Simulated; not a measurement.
All numbers below come from DFT PBE, scalar-relativistic, plane waves, PAW. All cells share a 420 eV cutoff and Γ-centred k meshes spaced at most about 0.3 Å⁻¹ (about 0.25 or finer for metals, 2π included). No spin polarisation.

Each guess is relaxed in cell and atoms at zero pressure, on a coarse mesh first where it starts far from rest and then on a converged one. The steps can't lower the symmetry of the start, but it can rise. Energies are static (0 K, no zero-point motion).

Two unrelaxed guesses for Si3N4:

A.

Space group P-43m (No. 215). a = 4.042 Å, b = 4.042 Å, c = 4.042 Å, α = 90.00°, β = 90.00°, γ = 90.00°
| atom | site | symmetry | x | y | z |
| --- | --- | --- | --- | --- | --- |
| Si | 3d | -42.m | 0.0000 | 0.0000 | 0.5000 |
| N | 4e | .3m | 0.2457 | 0.2457 | 0.7543 |

B.

Space group P-6m2 (No. 187). a = 5.511 Å, b = 5.511 Å, c = 2.700 Å, α = 90.00°, β = 90.00°, γ = 120.00°
| atom | site | symmetry | x | y | z |
| --- | --- | --- | --- | --- | --- |
| Si | 3j | mm2 | 0.5000 | 0.5000 | 0.0000 |
| N | 3k | mm2 | 0.6667 | 0.8333 | 0.5000 |
| N | 1f | -6m2 | 0.6667 | 0.3333 | 0.5000 |

Task: Where do they end, and which end is lower?

Result: A ends lower, by 1.31 eV/atom. A: P-43m at 9.4 Å³/atom → P-43m at 10.1 Å³/atom; B: P-6m2 at 10.1 Å³/atom → P-6m2 at 9.2 Å³/atom. Counting N atoms around Si (those within 1.25 times the shortest such distance or 1.15 times the sum of covalent radii), the end of A has Si 4 and the end of B has Si 6. The end of B holds Si–Si chains (shortest 2.53 Å); in the end of A the shortest Si–Si distance is 2.92 Å. End of A. Conventional cell: a = 4.131 Å. Si has 4 N at 1.77 Å; N is surrounded by 3 Si at 1.77 Å. End of B. Conventional cell: a = 5.423 Å, c = 2.526 Å. Si has 4 N at 1.93 Å, 2 N at 2.08 Å and 4 Si at 2.53–2.56 Å; N on a site of symmetry mm2 has 4 Si at 1.93 Å, 4 N at 2.48–2.53 Å and 2 N at 2.71 Å; N on a site of symmetry -6m2 is surrounded by 6 Si at 2.08 Å, 2 N at 2.53 Å and 6 N at 2.71 Å.

Cells without such a test can be saddle points. Shaken at random and relaxed again, the end of B falls into a cell with space group R3 (No. 146), 1.16 eV/atom lower, so it is a saddle point or a shallow minimum. Neither end is the lowest form computed: that has space group P6_3/m (No. 176), is reached from a measured cell (COD) and lies 243 meV/atom below the better end. A magnetic state wasn't ruled out in cells without spin, among them P-6m2.

Some candidate types were left out of the draw beforehand, so a known form may be missing.
